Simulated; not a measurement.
# LuSb2: convergence with ecutrho ratio

Input of the first run (ecutrho ratio 4); the others differ in this setting and in those tied to it:

The input input.yaml:

```yaml
crystal:
  lattice:
    - [1.642893, -3.155047, 0.0]
    - [1.642893, 3.155047, 0.0]
    - [0.0, 0.0, 8.628783]
  atoms:
    - { symbol: Lu, position: [-0.016957, -0.006711, 0.004272] }
    - { symbol: Sb, position: [-0.004591, 0.499959, 0.292575] }
    - { symbol: Sb, position: [0.515288, 0.002213, 0.715479] }
hamiltonian:
  xc: pbe
  pseudopotentials: { kind: paw }
kpoints:
  mp_grid: { grid: [7, 7, 3] }
scf:
  occupations: { method: fermi_dirac, width: 0.05 }
output:
  forces: true
  stress: true
  eigenvalues: true
basis:
  ecutrho_ratio: 4
```

Potentials or basis: built-in PAW.

Run with:

```sh
$ dft run input.yaml --threads 2 --pin off --max-ram 5632MiB --backend cpu --events-out ev --progress --plain --runs-dir out
```

The cell isn't the ideal one: atoms moved at random, drawn with an rms of 0.05 Å.

The cell comes from a database or a generator and needn't be the stable form of this composition.

Hardware: 2 threads of Arm Neoverse V2, on a shared host.

```csv
ecutrho ratio,"energy less the tightest run, at zero smearing (meV/atom)",SCF cycles,CPU time (s),peak memory (GiB)
4,0.00,8,21,0.43
5,0.00,9,24,0.45
6,0.00,9,24,0.46
8,0.00,9,25,0.5
10,0.00,9,24,0.53
12,0.00,9,25,0.58
```

Against the tightest run, the energy stays within 1 meV/atom from 4 on. The tightest run that finished is the yardstick and may itself not be fully converged.

The run has no spin-orbit coupling, so splittings on Lu, Sb are missing.
